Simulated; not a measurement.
Crystal: BiO.

```
Bi O
1.0
     1.99990    1.15464    3.12233
    -1.99990    1.15464    3.12233
     0.00000   -2.30928    3.12233
Bi O
1 1
Direct
  0.00727 0.00727 0.00727
  0.26773 0.26773 0.26773
```

The cell comes from a database or a generator and needn't be the stable form of this composition.

```yaml
Program: an electronic-structure code
Task: single point
Functional: PBE
Potentials_or_basis: built-in PAW
Cutoff: "420 eV (not typed: the program's choice for these potentials)"
k_mesh: 8 × 8 × 8
Occupations: fermi-dirac, width 0.05 eV
Spin: no spin polarisation
```

On this cell: pressure 0.4 GPa; largest force 0.014 eV/Å; band gap on the k mesh none (metal or under the smearing width).

The same run follows on a disturbed copy (atoms moved at random, drawn with an rms of 0.05 Å):

```
Bi O
1.0
     1.99990    1.15464    3.12233
    -1.99990    1.15464    3.12233
     0.00000   -2.30928    3.12233
Bi O
1 1
Direct
  0.01275 0.01341 0.99617
  0.26991 0.27340 0.26041
```

Problem. What does the disturbed cell give?

Solution. The energy (extrapolated to zero smearing) moves by +0.1 meV/atom; pressure 0.4 GPa; largest force 0.021 eV/Å; band gap on the k mesh none (metal or under the smearing width).

Forces in eV/Å, atoms in the order of the input:
```
Bi  -0.006 -0.015  0.014
O    0.006  0.015 -0.014
```

Stress tensor (GPa, compression positive):
```
 0.34 -0.04 -0.05
-0.04  0.52 -0.11
-0.05 -0.11  0.41
```

Caveats: spin-orbit coupling is left out, which moves the levels of the heavy elements; an odd number of electrons without spin polarisation forces a metal; a magnetic or distorted state may lie lower.

Timing: of two timed runs behind this (PBE single point; inputs of 2 atoms), the shorter took 1.7 s of wall time and the longer 6.3 s, on 2 threads of Arm Neoverse V2. Launch command: `dft run input.yaml --threads 2 --pin off --max-ram 5120MiB --backend cpu --events-out ev --progress --plain --runs-dir out`. The hosts were shared, so the times are rough. The program was a development build.
